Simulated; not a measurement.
# AlPt3: further runs on the relaxed cell

The task, for AlPt3: see whether it has a gap, which orbitals make up the states near it and how charge is shared, compare with the cell as listed and measure the bulk modulus from energies at several volumes.

Computed with an electronic-structure code (DFT PBE, scalar-relativistic, plane waves, PAW, unless a step's input says otherwise).

1 further run of the same task is left out (set aside as unsound or not needed).

### Step 1. The structure to begin with

It takes space group Pm-3m (No. 221, cubic). Conventional cell: a = 3.919 Å, b = 3.919 Å, c = 3.919 Å, α = 90.00°, β = 90.00°, γ = 90.00°. Al (site symmetry m-3m) has 12 Pt at 2.77 Å as nearest neighbours. Around Pt (site symmetry 4/mmm) lie 4 Al at 2.77 Å and 8 Pt at 2.77 Å.

As a file:

```xyz
4
Lattice="3.9193 0.0000 0.0000 0.0000 3.9193 0.0000 0.0000 0.0000 3.9193" Properties=species:S:1:pos:R:3 pbc="T T T"
Al    0.0000    0.0000    0.0000
Pt    0.0000    1.9597    1.9597
Pt    1.9597    1.9597    0.0000
Pt    1.9597    0.0000    1.9597
```

It goes back to an entry of the Materials Project, which need not be the stable form.

It is the result of an earlier relaxation at this level (volume 15.05 Å³/atom; gap on the mesh: none (metal)).

### Step 2. Bands, states and charges

input.yaml

```yaml
crystal:
  lattice:
    - [3.9193309366, 0.0, 0.0]
    - [0.0, 3.9193309366, 0.0]
    - [0.0, 0.0, 3.9193309366]
  atoms:
    - { symbol: Al, position: [0.0, 0.0, 0.0] }
    - { symbol: Pt, position: [0.0, 0.5, 0.5] }
    - { symbol: Pt, position: [0.5, 0.5, 0.0] }
    - { symbol: Pt, position: [0.5, 0.0, 0.5] }
basis:
  ecutwfc: 420
kpoints:
  mp_grid: { grid: [12, 12, 12] }
  band_path:
    path:
      - [[0.0, 0.0, 0.0], [0.0, 0.5, 0.0], [0.5, 0.5, 0.0], [0.0, 0.0, 0.0], [0.5, 0.5, 0.5], [0.0, 0.5, 0.0]]
      - [[0.5, 0.5, 0.5], [0.5, 0.5, 0.0]]
    npoints: 14
hamiltonian:
  xc: pbe
scf:
  occupations: { method: gaussian, width: 0.1 }
  n_extra_bands: 10
output:
  forces: true
  stress: true
  eigenvalues: true
  populations: true
  dos: { projected: true, de: 0.02, nscf_kmesh: { grid: [18, 18, 18] } }
  bader: true
```

Launch:

```console
dft run input.yaml --threads 1 --pin off --max-ram 2560MiB --backend cpu --events-out ev --progress --plain --runs-dir out
```

The program printed:

```text
Warning: RAYON_NUM_THREADS=1 ignored (pool sized by the plan → 1); use --threads N
scf.n_extra_bands = 10 over 29 filled bands (N_el = 57.0): the run solves 39 bands
Engine: dft, x86_64-unknown-linux-gnu
Pseudopotentials: kind: paw
Pseudopotential: Al, paw, valence charge 3, recommended cutoff 420 eV (normal), Al.paw
Pseudopotential: Pt, paw, valence charge 18, recommended cutoff 420 eV (normal), Pt.paw
Functional definition: PBE
  parameter kappa = 0.804
  parameter beta = 0.06672455060314922
  exchange = pbe_x(kappa = kappa, mu = beta*pi^2/3)
  correlation = pbe_c(beta = beta)
Crystal: 4 atoms, lattice volume = 60.205 Å³
Basis set: ecut = 420 eV, 1189 PW (Γ), exchange–correlation on 54×54×54 points (8 copies of the dense FFT grid, shifted against one another)
Bands: 39, of which v1, the nominal top of the filled ones, is band 29 counted from 1 (28 counted from 0)
Symmetry: 48 space group operations
Space group: Pm-3m (ITA 221), of the structure as read, at distance tolerance 3.9e-5 Å
k-points: 84 of 1728
Non-local potential: Al, projectors of the file, l = 0: 2, l = 1: 2, l = 2: 1
Non-local potential: Pt, projectors of the file, l = 0: 3, l = 1: 2, l = 2: 2, l = 3: 1
PAW form: soft (Blöchl's): semilocal exchange-correlation on the pseudo side does not see the compensation charge
PAW one-centre angular grid: Al, 110 points (default); XC on 64 Gauss nodes
PAW one-centre angular grid: Pt, 590 points (default); XC on 64 Gauss nodes
Initial density: superposition of atomic densities (neutral atoms: chi_scale 0, normalization atom), corrected by the library's trained network
Initial wavefunctions: pseudopotential atomic-orbital guess
Functional: x = pbe(κ = 0.804, μ = 0.2195149727645171), c = pbe(β = 0.06672455060314922)
SCF iter   1: F=—  HF=-38109.282809 eV  |F-HF|=—  |Δ(HF+E_count)|=         —  Δρ=7.02e-3  dr2=2.73e-2  ethr=1.77e-3  ⟨swp⟩=5.5  Hψ=13000  notcnv=0  defer=51
preconditioner: auto → Kerker (q_TF=auto, 2.704 Å⁻¹)  [metal: Δε(μ)=0.015 eV  Ē_g=10.889 eV  σ=0.100 eV  W_gap=0.08  n_scr=18 (ndim 8)  ℏωp=27.5 eV  f_vac=0.000  D(μ)=3.43/eV (n_scr^D=32)]
SCF iter   2: F=—  HF=-38109.280369 eV  |F-HF|=—  |Δ(HF+E_count)|=   2.44e-3  Δρ=3.59e-3  dr2=8.64e-3  ethr=4.78e-5  ⟨swp⟩=1.2  Hψ=4003  notcnv=0  defer=78
SCF iter   3: F=—  HF=-38109.279010 eV  |F-HF|=—  |Δ(HF+E_count)|=   1.36e-3  Δρ=5.70e-4  dr2=3.10e-4  ethr=1.52e-5  ⟨swp⟩=2.4  Hψ=4213  notcnv=0  defer=78
SCF iter   4: F=—  HF=-38109.278918 eV  |F-HF|=—  |Δ(HF+E_count)|=   9.25e-5  Δρ=1.26e-4  dr2=1.85e-5  ethr=5.44e-7  ⟨swp⟩=2.3  Hψ=4034  notcnv=0  defer=78
SCF iter   5: F=—  HF=-38109.279013 eV  |F-HF|=—  |Δ(HF+E_count)|=   9.56e-5  Δρ=3.69e-5  dr2=6.48e-7  ethr=3.25e-8  ⟨swp⟩=2.1  Hψ=4063  notcnv=0  defer=78
SCF iter   6: F=-38109.279013 eV  HF=-38109.279013 eV  |F-HF|=3.93e-9  |Δ(HF+E_count)|=   1.45e-7  Δρ=7.09e-6  dr2=2.29e-8  ethr=1.75e-10  ⟨swp⟩=8.5  Hψ=14999  notcnv=0
SCF 1 converged in 6 iterations: F = -38109.279013 eV  dr2 = 2.29e-8
NSCF: frozen V_eff on 86 k-points
NSCF: frozen V_eff on 220 k-points
SCF converged after 6 iterations
Free energy (F): -38109.279013 eV
Harris-Foulkes:  -38109.279013 eV  (|F-HF|=3.93e-9)
Internal energy: -38109.261804 eV  (E = F + TS)
E sigma→0 (E₀):  -38109.270408 eV
Entropy (-TS):   -0.017209 eV (-4.302 meV/atom)
Fermi energy:    19.618161 eV
--- Per-component energies (eV) ---
  E_band       = -540.242895
  E_kinetic    = 1938.708236
  E_local      = -5640.165263  (includes V_loc(G=0)·N_el)
  E_nonlocal   = 606.220567
  E_hartree    = 2182.181961
  E_xc         = -827.600012
  E_vxc        = -940.917662  (∫ρ·V_xc dr)
  E_paw        = -28828.541476  (= ΣΔE_a)
  E_vpaw       = -868.447274  (= ΣTr[D̂ρ^β])
  E_aug_tail   = 0.000604  (compensation charges beyond the density's cutoff)
  E_ewald      = -7540.066420
  E_smearing   = -0.017209  (= −TS)
  E_closure    = 0.000000  (closes the sum)
  Σ components = -38109.279013   (vs F -38109.279013, Δ=0.00e0)
--- Forces (eV/Å), atoms counted from 1 ---
  atom   1  Al    -0.00000000     0.00000000     0.00000000
  atom   2  Pt     0.00000000    -0.00000000     0.00000000
  atom   3  Pt    -0.00000000     0.00000000     0.00000000
  atom   4  Pt     0.00000000    -0.00000000     0.00000000
  max |Σ_I F_I| component: 6.76e-29 eV/Å
--- Stress (GPa, compression-positive) ---
       -0.004474       0.000000       0.000000
        0.000000      -0.004474       0.000000
        0.000000       0.000000      -0.004474
  P = ⅓ Tr σ = -0.0045 GPa (-0.045 kbar)
--- Band table (eV; the first three rows and the last of 84) ---
  k-point 0: bands = ["-78.7753", "-78.7417", "-78.7417", "-33.1568", "-33.1568", "-33.1568", "-32.9456", "-32.9456", "-32.9456", "-32.8364", "-32.8364", "-32.8364", "9.1565", "12.5226", "13.8588", "13.8588", "13.8630", "13.8630", "13.8630", "17.2193", "17.2193", "17.2193", "18.7181", "18.7181", "19.7248", "19.8576", "19.8576", "19.8576", "20.2218", "20.2218", "20.2218", "25.5205", "26.6579", "26.6579", "28.5738", "28.5738", "28.5738", "31.5155", "31.5155"]
  k-point 1: bands = ["-78.7748", "-78.7422", "-78.7417", "-33.1538", "-33.1538", "-33.1517", "-32.9464", "-32.9464", "-32.9458", "-32.8422", "-32.8387", "-32.8387", "9.2421", "12.5801", "13.8420", "13.8884", "13.9045", "13.9045", "13.9349", "17.1408", "17.1408", "17.1759", "18.5999", "18.7202", "19.4381", "19.4381", "19.5530", "19.6442", "20.2220", "20.7073", "20.7073", "25.5654", "26.6241", "26.6568", "28.6416", "28.6416", "28.9595", "30.9792", "31.3395"]
  k-point 2: bands = ["-78.7733", "-78.7437", "-78.7417", "-33.1450", "-33.1450", "-33.1365", "-32.9491", "-32.9491", "-32.9464", "-32.8591", "-32.8451", "-32.8451", "9.4959", "12.7419", "13.7787", "13.9610", "14.0256", "14.0256", "14.1577", "16.9402", "16.9402", "17.0544", "18.2212", "18.7200", "18.9047", "18.9047", "18.9071", "19.4115", "20.2227", "21.4332", "21.4332", "25.0983", "26.6584", "27.3056", "28.6444", "28.6444", "29.7131", "29.9360", "31.1406"]
  k-point 83: bands = ["-78.7528", "-78.7528", "-78.7528", "-33.2741", "-33.1087", "-33.1087", "-33.1087", "-32.8673", "-32.8673", "-32.8347", "-32.8347", "-32.8347", "11.8599", "13.1711", "13.1711", "13.1711", "15.8382", "15.8382", "15.8382", "17.1438", "17.1438", "17.1438", "17.5720", "17.5720", "17.5720", "17.8719", "17.8719", "19.3056", "19.7630", "19.7630", "19.7630", "23.0990", "23.9802", "23.9802", "23.9802", "33.9427", "33.9427", "33.9427", "34.3614"]
--- Löwdin populations: 4 sites ---
  site symbol       q [e]
     0     Al      3.3083
     1     Pt     17.7364
     2     Pt     17.7364
     3     Pt     17.7364
  spilling = 0.008466 (of n_electrons = 57.000000)
--- Bader charges: 4 sites ---
  site symbol  charge [e]  shift [e]
     0     Al      2.0255     0.0021
     1     Pt     -0.6752     0.0007
     2     Pt     -0.6752     0.0007
     3     Pt     -0.6752     0.0007
  estimated error of the sums over rays = 4.6e-4 e
```

Wall time 27 s (1 thread of Intel Xeon Platinum 8559C (Emerald Rapids), shared host); peak memory 0.59 GiB.

Per atom:

```tsv
atom	Löwdin electrons	Bader charge (e)	Bader volume (Å³)
Al1	3.31	+2.03	5.8
Pt2	17.74	-0.68	18.1
Pt3	17.74	-0.68	18.1
Pt4	17.74	-0.68	18.1
```

The Löwdin counts miss 0.48 of the 57 electrons, which the atomic orbitals do not span, so they are no charges.

From bands.tsv, the levels nearest the Fermi level at the path's corners, in eV from the Fermi level:

| point | band 25 | band 26 | band 27 | band 28 | band 29 | band 30 | band 31 | band 32 |
| --- | --- | --- | --- | --- | --- | --- | --- | --- |
| Γ | 0.11 | 0.24 | 0.24 | 0.24 | 0.60 | 0.60 | 0.60 | 5.90 |
| X | -2.10 | -2.10 | -1.89 | -0.74 | 0.61 | 3.90 | 5.58 | 5.58 |
| M | -2.48 | -2.44 | -1.64 | -1.54 | -0.82 | 1.65 | 1.65 | 6.60 |
| Γ | 0.11 | 0.24 | 0.24 | 0.24 | 0.60 | 0.60 | 0.60 | 5.90 |
| R | -2.05 | -1.75 | -1.75 | -0.31 | 0.14 | 0.14 | 0.14 | 3.48 |
| X | -2.10 | -2.10 | -1.89 | -0.74 | 0.61 | 3.90 | 5.58 | 5.58 |
| R | -2.05 | -1.75 | -1.75 | -0.31 | 0.14 | 0.14 | 0.14 | 3.48 |
| M | -2.48 | -2.44 | -1.64 | -1.54 | -0.82 | 1.65 | 1.65 | 6.60 |

Counts of states by energy window (eV from the Fermi level), total and by projection:

```
from  to  total  Al 3s  Al 3p  Pt 6s  Pt 5d
  -8  -7   1.19   0.31   0.15   0.32   0.37
  -7  -6   2.42   0.21   0.28   0.46   1.43
  -6  -5   5.07   0.03   0.32   0.34   4.33
  -5  -4   4.65   0.03   0.37   0.15   4.05
  -4  -3   4.97   0.02   0.35   0.11   4.40
  -3  -2   5.07   0.02   0.16   0.16   4.66
  -2  -1   5.54   0.03   0.13   0.21   5.06
  -1   0   3.23   0.26   0.14   0.16   2.48
   0   1   1.13   0.03   0.08   0.01   0.98
   1   2   1.52   0.03   0.50   0.15   0.78
   2   3   1.32   0.11   0.48   0.18   0.42
   3   4   1.21   0.25   0.32   0.28   0.22
   4   5   1.51   0.18   0.32   0.53   0.20
   5   6   1.35   0.12   0.26   0.46   0.12
```

A further 25 or so states lie below the table's range.

### Step 3. The cell as listed, for comparison

input.yaml

```yaml
crystal:
  lattice:
    - [3.88993174, 0.0, 0.0]
    - [0.0, 3.88993174, 0.0]
    - [0.0, 0.0, 3.88993174]
  atoms:
    - { symbol: Al, position: [0.0, 0.0, 0.0] }
    - { symbol: Pt, position: [0.0, 0.5, 0.5] }
    - { symbol: Pt, position: [0.5, 0.5, 0.0] }
    - { symbol: Pt, position: [0.5, 0.0, 0.5] }
basis:
  ecutwfc: 420
kpoints:
  mp_grid: { grid: [12, 12, 12] }
hamiltonian:
  xc: pbe
scf:
  occupations: { method: gaussian, width: 0.1 }
output:
  forces: true
  stress: true
  eigenvalues: true
  populations: true
```

Launch:

```console
dft run input.yaml --threads 1 --pin off --max-ram 2560MiB --backend cpu --events-out ev --progress --plain --runs-dir out
```

The program printed (excerpt; [...] marks lines left out):

```text
Warning: RAYON_NUM_THREADS=1 ignored (pool sized by the plan → 1); use --threads N
[...]
Pseudopotentials: kind: paw
Pseudopotential: Al, paw, valence charge 3, recommended cutoff 420 eV (normal), Al.paw
Pseudopotential: Pt, paw, valence charge 18, recommended cutoff 420 eV (normal), Pt.paw
Functional definition: PBE
[...]
Crystal: 4 atoms, lattice volume = 58.861 Å³
Basis set: ecut = 420 eV, 1189 PW (Γ), exchange–correlation on 54×54×54 points (8 copies of the dense FFT grid, shifted against one another)
Bands: 35, of which v1, the nominal top of the filled ones, is band 29 counted from 1 (28 counted from 0)
Symmetry: 48 space group operations
Space group: Pm-3m (ITA 221), of the structure as read, at distance tolerance 3.9e-5 Å
k-points: 84 of 1728
[...]
SCF iter   1: F=—  HF=-38109.260521 eV  |F-HF|=—  |Δ(HF+E_count)|=         —  Δρ=7.42e-3  dr2=3.03e-2  ethr=1.77e-3  ⟨swp⟩=5.8  Hψ=10972  notcnv=0
[...]
SCF converged after 6 iterations
Free energy (F): -38109.257024 eV
[...]
E sigma→0 (E₀):  -38109.248673 eV
Entropy (-TS):   -0.016703 eV (-4.176 meV/atom)
Fermi energy:    20.209809 eV
[...]
--- Forces (eV/Å), atoms counted from 1 ---
  atom   1  Al    -0.00000000     0.00000000     0.00000000
  atom   2  Pt     0.00000000    -0.00000000     0.00000000
  atom   3  Pt     0.00000000     0.00000000    -0.00000000
  atom   4  Pt    -0.00000000    -0.00000000     0.00000000
[...]
--- Stress (GPa, compression-positive) ---
        5.365147      -0.000000       0.000000
        0.000000       5.365147       0.000000
        0.000000       0.000000       5.365147
  P = ⅓ Tr σ = 5.3651 GPa (53.651 kbar)
--- Band table (eV; the first three rows and the last of 84) ---
[...]
--- Löwdin populations: 4 sites ---
  site symbol       q [e]
     0     Al      3.3158
     1     Pt     17.7317
     2     Pt     17.7317
     3     Pt     17.7317
  spilling = 0.008583 (of n_electrons = 57.000000)
```

Wall time 5 s (1 thread of Intel Xeon Platinum 8559C (Emerald Rapids), shared host); peak memory 0.46 GiB.

Site by site:

```tsv
atom	Löwdin electrons
Al1	3.32
Pt2	17.73
Pt3	17.73
Pt4	17.73
```

The Löwdin counts miss 0.49 of the 57 electrons, which the atomic orbitals do not span, so they are no charges.

### Step 4. Point at V/V0 = 0.97

input.yaml, as its differences from that of step 3:

```diff
@@ -2,5 +2,5 @@
   lattice:
-    - [3.88993174, 0.0, 0.0]
-    - [0.0, 3.88993174, 0.0]
-    - [0.0, 0.0, 3.88993174]
+    - [3.8797390283, 0.0, 0.0]
+    - [0.0, 3.8797390283, 0.0]
+    - [0.0, 0.0, 3.8797390283]
   atoms:
@@ -22,2 +22 @@
   eigenvalues: true
-  populations: true
```

Launch:

```console
dft run input.yaml --threads 1 --pin off --max-ram 2560MiB --backend cpu --events-out ev --progress --plain --runs-dir out
```

The program printed (excerpt; [...] marks lines left out):

```text
Warning: RAYON_NUM_THREADS=1 ignored (pool sized by the plan → 1); use --threads N
[...]
Pseudopotentials: kind: paw
Pseudopotential: Al, paw, valence charge 3, recommended cutoff 420 eV (normal), Al.paw
Pseudopotential: Pt, paw, valence charge 18, recommended cutoff 420 eV (normal), Pt.paw
Functional definition: PBE
[...]
Crystal: 4 atoms, lattice volume = 58.399 Å³
Basis set: ecut = 420 eV, 1189 PW (Γ), exchange–correlation on 54×54×54 points (8 copies of the dense FFT grid, shifted against one another)
Bands: 35, of which v1, the nominal top of the filled ones, is band 29 counted from 1 (28 counted from 0)
Symmetry: 48 space group operations
Space group: Pm-3m (ITA 221), of the structure as read, at distance tolerance 3.9e-5 Å
k-points: 84 of 1728
[...]
SCF iter   1: F=—  HF=-38109.242698 eV  |F-HF|=—  |Δ(HF+E_count)|=         —  Δρ=7.56e-3  dr2=3.13e-2  ethr=1.77e-3  ⟨swp⟩=5.8  Hψ=11069  notcnv=0
[...]
SCF iter   6: F=-38109.238684 eV  HF=-38109.238684 eV  |F-HF|=1.21e-8  |Δ(HF+E_count)|=   1.19e-7  Δρ=7.53e-6  dr2=2.99e-8  ethr=1.75e-10  ⟨swp⟩=7.5  Hψ=11614  notcnv=0
[...]
SCF converged after 6 iterations
Free energy (F): -38109.238684 eV
[...]
E sigma→0 (E₀):  -38109.230413 eV
Entropy (-TS):   -0.016541 eV (-4.135 meV/atom)
Fermi energy:    20.419222 eV
[...]
--- Forces (eV/Å), atoms counted from 1 ---
  atom   1  Al    -0.00000000     0.00000000    -0.00000000
  atom   2  Pt     0.00000000     0.00000000     0.00000000
  atom   3  Pt     0.00000000     0.00000000    -0.00000000
  atom   4  Pt    -0.00000000    -0.00000000     0.00000000
[...]
--- Stress (GPa, compression-positive) ---
        7.384514       0.000000       0.000000
        0.000000       7.384514       0.000000
        0.000000       0.000000       7.384514
  P = ⅓ Tr σ = 7.3845 GPa (73.845 kbar)
--- Band table (eV; the first three rows and the last of 84) ---
[...]
```

It took 3.9 s on 1 thread of Intel Xeon Platinum 8559C (Emerald Rapids), shared host; peak memory 0.45 GiB.

### Step 5. Volume × 1.03

input.yaml, as its differences from that of step 4:

```diff
@@ -2,5 +2,5 @@
   lattice:
-    - [3.8797390283, 0.0, 0.0]
-    - [0.0, 3.8797390283, 0.0]
-    - [0.0, 0.0, 3.8797390283]
+    - [3.9581387172, 0.0, 0.0]
+    - [0.0, 3.9581387172, 0.0]
+    - [0.0, 0.0, 3.9581387172]
   atoms:
```

Launch:

```console
dft run input.yaml --threads 1 --pin off --max-ram 2560MiB --backend cpu --events-out ev --progress --plain --runs-dir out
```

The program printed (excerpt; [...] marks lines left out):

```text
Warning: RAYON_NUM_THREADS=1 ignored (pool sized by the plan → 1); use --threads N
[...]
Pseudopotentials: kind: paw
Pseudopotential: Al, paw, valence charge 3, recommended cutoff 420 eV (normal), Al.paw
Pseudopotential: Pt, paw, valence charge 18, recommended cutoff 420 eV (normal), Pt.paw
Functional definition: PBE
[...]
Crystal: 4 atoms, lattice volume = 62.012 Å³
Basis set: ecut = 420 eV, 1213 PW (Γ), exchange–correlation on 54×54×54 points (8 copies of the dense FFT grid, shifted against one another)
Bands: 35, of which v1, the nominal top of the filled ones, is band 29 counted from 1 (28 counted from 0)
Symmetry: 48 space group operations
Space group: Pm-3m (ITA 221), of the structure as read, at distance tolerance 4.0e-5 Å
k-points: 84 of 1728
[...]
SCF iter   1: F=—  HF=-38109.244986 eV  |F-HF|=—  |Δ(HF+E_count)|=         —  Δρ=6.56e-3  dr2=2.38e-2  ethr=1.77e-3  ⟨swp⟩=5.7  Hψ=10734  notcnv=0
[...]
SCF iter   6: F=-38109.243297 eV  HF=-38109.243297 eV  |F-HF|=9.14e-9  |Δ(HF+E_count)|=   8.28e-8  Δρ=6.48e-6  dr2=2.43e-8  ethr=1.75e-10  ⟨swp⟩=7.0  Hψ=11557  notcnv=0
[...]
SCF converged after 6 iterations
Free energy (F): -38109.243297 eV
[...]
E sigma→0 (E₀):  -38109.234347 eV
Entropy (-TS):   -0.017901 eV (-4.475 meV/atom)
Fermi energy:    18.864483 eV
[...]
--- Forces (eV/Å), atoms counted from 1 ---
  atom   1  Al    -0.00000000     0.00000000    -0.00000000
  atom   2  Pt     0.00000000    -0.00000000     0.00000000
  atom   3  Pt     0.00000000    -0.00000000     0.00000000
  atom   4  Pt     0.00000000    -0.00000000     0.00000000
[...]
--- Stress (GPa, compression-positive) ---
       -6.143435       0.000000       0.000000
        0.000000      -6.143435       0.000000
        0.000000      -0.000000      -6.143435
  P = ⅓ Tr σ = -6.1434 GPa (-61.434 kbar)
--- Band table (eV; the first three rows and the last of 84) ---
[...]
```

Wall time 4 s (1 thread of Intel Xeon Platinum 8559C (Emerald Rapids), shared host); peak memory 0.46 GiB.

### Step 6. The cell scaled to 0.94 of its volume

input.yaml, as its differences from that of step 5:

```diff
@@ -2,5 +2,5 @@
   lattice:
-    - [3.9581387172, 0.0, 0.0]
-    - [0.0, 3.9581387172, 0.0]
-    - [0.0, 0.0, 3.9581387172]
+    - [3.8393221409, 0.0, 0.0]
+    - [0.0, 3.8393221409, 0.0]
+    - [0.0, 0.0, 3.8393221409]
   atoms:
```

Launch:

```console
dft run input.yaml --threads 1 --pin off --max-ram 2560MiB --backend cpu --events-out ev --progress --plain --runs-dir out
```

The program printed (excerpt; [...] marks lines left out):

```text
[...]
SCF converged after 6 iterations
Free energy (F): -38109.106933 eV
[...]
E sigma→0 (E₀):  -38109.098957 eV
Entropy (-TS):   -0.015952 eV (-3.988 meV/atom)
Fermi energy:    21.271644 eV
[...]
--- Forces (eV/Å), atoms counted from 1 ---
  atom   1  Al    -0.00000000    -0.00000000    -0.00000000
  atom   2  Pt     0.00000000     0.00000000    -0.00000000
  atom   3  Pt     0.00000000    -0.00000000     0.00000000
  atom   4  Pt     0.00000000    -0.00000000    -0.00000000
[...]
--- Stress (GPa, compression-positive) ---
       16.261918       0.000000       0.000000
       -0.000000      16.261918       0.000000
        0.000000      -0.000000      16.261918
  P = ⅓ Tr σ = 16.2619 GPa (162.619 kbar)
--- Band table (eV; the first three rows and the last of 84) ---
[...]
```

Run time: 4 s. Hardware: 1 thread of Intel Xeon Platinum 8559C (Emerald Rapids), shared host; peak memory 0.44 GiB.

### Step 7. Point at V/V0 = 1.06

input.yaml, as its differences from that of step 6:

```diff
@@ -2,5 +2,5 @@
   lattice:
-    - [3.8393221409, 0.0, 0.0]
-    - [0.0, 3.8393221409, 0.0]
-    - [0.0, 0.0, 3.8393221409]
+    - [3.9962000782, 0.0, 0.0]
+    - [0.0, 3.9962000782, 0.0]
+    - [0.0, 0.0, 3.9962000782]
   atoms:
```

Launch:

```console
dft run input.yaml --threads 1 --pin off --max-ram 2560MiB --backend cpu --events-out ev --progress --plain --runs-dir out
```

The program printed (excerpt; [...] marks lines left out):

```text
[...]
SCF converged after 6 iterations
Free energy (F): -38109.144436 eV
[...]
E sigma→0 (E₀):  -38109.135172 eV
Entropy (-TS):   -0.018529 eV (-4.632 meV/atom)
Fermi energy:    18.153999 eV
[...]
--- Forces (eV/Å), atoms counted from 1 ---
  atom   1  Al    -0.00000000     0.00000000    -0.00000000
  atom   2  Pt     0.00000000     0.00000000    -0.00000000
  atom   3  Pt     0.00000000     0.00000000     0.00000000
  atom   4  Pt     0.00000000    -0.00000000    -0.00000000
[...]
--- Stress (GPa, compression-positive) ---
      -11.234588       0.000000       0.000000
       -0.000000     -11.234588      -0.000000
        0.000000       0.000000     -11.234588
  P = ⅓ Tr σ = -11.2346 GPa (-112.346 kbar)
--- Band table (eV; the first three rows and the last of 84) ---
[...]
```

Run time: 4.2 s. Hardware: 1 thread of Intel Xeon Platinum 8559C (Emerald Rapids), shared host; peak memory 0.45 GiB.

(Part 1 of 2 ends here.)
